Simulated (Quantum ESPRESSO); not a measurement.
Crystal: CsH.

```
Cs H
1.0
     0.00000    3.18800    3.18800
     3.18800    0.00000    3.18800
     3.18800    3.18800    0.00000
Cs H
1 1
Direct
  0.00000 0.00000 0.00000
  0.50000 0.50000 0.50000
```

Base run:

| Property | Result |
| --- | --- |
| Program | Quantum ESPRESSO 7.5 |
| Functional | PBE |
| Potentials or basis | GBRV 1.5 PBE |
| Cutoff | 612 eV |
| Density cutoff | 4898 eV |
| k mesh | 6 × 6 × 6, shifted |
| Occupations | fermi-dirac, width 0.05 eV |
| Spin | no spin polarisation |

Its results: pressure 0.2 GPa; electronic dielectric tensor (diagonal) 3.06.

Q: The run is repeated on the same cell with these changes: functional from PBE to WC. What comes out?

A: Pressure -0.6 GPa; electronic dielectric tensor (diagonal) 3.14.

WC binds more tightly than PBE, so the same cell stands under less pressure.

Caveats: the potentials were made for another functional, which shifts forces and pressure (some runs).

Of two timed runs behind this (inputs of 2 atoms), the shorter took 75 s of wall time and the longer 81 s, on one thread of AMD EPYC 7R43 (Zen 3). The hosts were shared with other jobs, which can slow a run.
